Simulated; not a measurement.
Low-index surfaces of Li$_{3}$Hg, space group Fm-3m (No. 225). Relaxed bulk:

```xyz
4
Lattice="0.0000 3.2714 3.2714 3.2714 0.0000 3.2714 3.2714 3.2714 0.0000" Properties=species:S:1:pos:R:3 pbc="T T T"
Li    1.6357    1.6357    1.6357
Li    4.9071    4.9071    4.9071
Li    3.2714    3.2714    3.2714
Hg    0.0000    0.0000    0.0000
```

Miller indices refer to the conventional cell, a = 6.543 Å, b = 6.543 Å, c = 6.543 Å, α = 90.00°, β = 90.00°, γ = 90.00°.

Level of theory: DFT PBE, scalar-relativistic, plane waves, PAW. Cutoff 420 eV, Γ-centred meshes, Gaussian smearing of 0.10 eV, no spin polarisation.

All atoms of each slab relax at the bulk's in-plane cell, with a dipole correction; γ is the mean of a slab's two faces. Bonds are neighbours within 10 % of the shortest distances in the bulk.

(1) How do these faces compare: (100), ending in LiHg and Li; (111), ending in Li?

Faces whose slabs rebuild by over 0.8 Å, distort in their middle or lose their symmetry through the k mesh, and polar cuts of insulators, are left out. Of the terminations computed for a plane the cheapest is shown.

The slabs are thin, so differences under about 0.05 J/m² or 0.1 eV aren't settled, and faces are 1×1 cells, without the reconstructions that some real ones have. Spin-orbit coupling is left out, which matters for the bands of heavy elements.

## Answers

(1) 
| face | planes | thickness (Å) | area (Å²) | cut bonds per Å² | γ as cut (J/m²) | γ relaxed (J/m²) | work function, top (eV) |
| --- | --- | --- | --- | --- | --- | --- | --- |
| (100), ending in LiHg and Li | 8 | 11.4 | 21.40 | 0.374 | 0.62 | 0.58 | 3.23 |
| (111), ending in Li | 12 | 10.4 | 18.54 | 0.324 | 0.62 | 0.59 | 2.85 |

The two orientations are effectively degenerate in surface energy, so neither is preferred, and relaxation lowers both only slightly. Counting broken bonds would favour (111), which cuts 0.324 per Å² against 0.374 for (100), but the energies do not follow. That is reasonable for a metallic compound with charge transfer from Li to Hg: Li–Li and Li–Hg contacts are not equally strong, and delocalised electrons partly heal the cut.

The work functions do differ, at 2.85 eV for (111) and 3.23 eV for (100). An outer layer of electropositive Li, partly depleted of charge, creates a dipole that makes it easier for electrons to leave. The higher value on (100) would fit electron-rich Hg in the outermost plane, though the table does not say which of its two terminations is on top.

No equilibrium crystal shape follows from this pair, since (110), the densest plane of the underlying bcc-type lattice and stoichiometric in each layer, is a natural competitor that is absent here.

Wall-clock times, where recorded: PBE cell relaxation (2 runs, 4 atoms), 4.3 to 7.3 s each; PBE single point (4 runs, 4 to 16 atoms), 1.4 to 28 s each; PBE relaxation (2 runs, 12 to 16 atoms), 77 to 95 s each. They ran on 2 to 4 threads of AMD EPYC 7R43 (Zen 3) or Arm Neoverse V1. Launch command of the longest: `dft run input.yaml --threads 4 --pin off --max-ram 7168MiB --backend cpu --events-out ev --progress --plain --runs-dir out`. The times give a sense of scale, and aren't a controlled comparison. The hosts were shared, so the times are rough. The program was a development build.
